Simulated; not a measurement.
Input file:

```yaml
crystal:
  lattice:
    - [4.241186483, 0.0, 0.0]
    - [0.0, 4.241186483, 0.0]
    - [0.0, 0.0, 4.241186483]
  atoms:
    - { symbol: Sr, position: [0.5, 0.5, 0.5] }
    - { symbol: Nb, position: [0.0, 0.0, 0.0] }
    - { symbol: O, position: [0.0, 0.5, 0.0] }
    - { symbol: O, position: [0.0, 0.0, 0.5] }
    - { symbol: O, position: [0.5, 0.0, 0.0] }
basis:
  ecutwfc: 420
kpoints:
  mp_grid: { grid: [10, 10, 10] }
hamiltonian:
  xc: pbesol
scf:
  occupations: { method: gaussian, width: 0.1 }
output:
  forces: true
  stress: true
  eigenvalues: true
  populations: true
```

Launched with
```bash
dft run input.yaml --threads 1 --pin off --max-ram 1331MiB --backend cpu --events-out ev --progress --plain --runs-dir out
```

Level of theory: DFT PBEsol, scalar-relativistic, plane waves, PAW.

Part of what the program printed, abridged (final results; tables in files aren't shown):

```
SCF 1 converged in 8 iterations: F = -9676.272149 eV  dr2 = 8.68e-10
SCF converged after 8 iterations
Free energy (F): -9676.272149 eV
Harris-Foulkes:  -9676.272149 eV  (|F-HF|=1.08e-9)
Internal energy: -9676.259877 eV  (E = F + TS)
E sigma→0 (E₀):  -9676.266013 eV
Entropy (-TS):   -0.012272 eV (-2.454 meV/atom)
Fermi energy:    10.936927 eV
--- Per-component energies (eV) ---
  E_band       = -249.831999
  E_kinetic    = 1148.522728
  E_local      = -2634.459502  (includes V_loc(G=0)·N_el)
  E_nonlocal   = 464.999204
  E_hartree    = 837.258349
  E_xc         = -561.167917
  E_vxc        = -649.795302  (∫ρ·V_xc dr)
  E_paw        = -6116.227044  (= ΣΔE_a)
  E_vpaw       = -253.622211  (= ΣTr[D̂ρ^β])
  E_aug_tail   = 0.007204  (compensation charges beyond the density's cutoff)
  E_ewald      = -2815.621819
  E_core_change = 0.428920  (= ΣΔE_core)
  E_smearing   = -0.012272  (= −TS)
--- Forces (eV/Å), atoms counted from 1 ---
  atom   1  Sr     0.00000000     0.00000000     0.00000000
  atom   2  Nb     0.00000000     0.00000000     0.00000000
  atom   3  O      0.00000000     0.00000000     0.00000000
  atom   4  O      0.00000000     0.00000000     0.00000000
  atom   5  O      0.00000000     0.00000000     0.00000000
--- Stress (GPa, compression-positive) ---
      -21.334109       0.000000       0.000000
        0.000000     -21.334109       0.000000
        0.000000       0.000000     -21.334109
  P = ⅓ Tr σ = -21.3341 GPa (-213.341 kbar)
--- Band table (eV; the first three rows and the last of 56) ---
  k-point 0: bands = ["-45.7980", "-25.4110", "-21.8813", "-21.8813", "-21.8813", "-8.5834", "-8.0665", "-8.0665", "-7.3621", "-7.3621", "-7.3621", "5.7596", "5.7596", "5.7596", "7.0017", "7.0017", "7.0017", "7.4076", "7.4076", "7.4076", "9.9939", "9.9939", "9.9939", "12.0431", "12.8319", "12.8319"]
  k-point 1: bands = ["-45.7979", "-25.4105", "-21.8883", "-21.8810", "-21.8810", "-8.5872", "-8.0648", "-8.0540", "-7.3607", "-7.3607", "-7.3116", "5.6134", "5.7536", "5.7536", "6.8885", "6.8885", "6.9442", "7.1232", "7.3631", "7.3631", "10.0118", "10.2194", "10.2194", "12.2468", "12.9058", "13.0116"]
  k-point 2: bands = ["-45.7977", "-25.4092", "-21.9068", "-21.8804", "-21.8804", "-8.6268", "-8.0602", "-7.9684", "-7.3570", "-7.3570", "-7.1988", "5.1817", "5.7408", "5.7408", "6.5817", "6.6040", "6.6040", "6.8002", "7.2984", "7.2984", "10.0599", "10.7559", "10.7559", "12.7401", "13.0092", "13.3873"]
  k-point 55: bands = ["-45.7954", "-25.3933", "-21.9509", "-21.9509", "-21.9509", "-7.5569", "-7.5569", "-7.5569", "-7.4702", "-7.4702", "-7.4702", "3.9057", "3.9057", "3.9463", "4.5724", "4.5724", "4.5724", "7.8902", "7.8902", "7.8902", "13.0457", "13.0457", "13.0457", "13.9063", "13.9063", "13.9063"]
--- Löwdin populations: 5 sites ---
  site symbol q [e]
     0     Sr      8.2603
     1     Nb     11.9512
     2      O      6.8148
     3      O      6.8148
     4      O      6.8148
  spilling = 0.008395 (of n_electrons = 41.000000)
```

The run converged.

Spin polarisation was left out, and a magnetic state may lie lower.

The PBEsol single point behind this (5 atoms in its input) took 13 s of wall time on one thread (processor not recorded). The program was a development build.
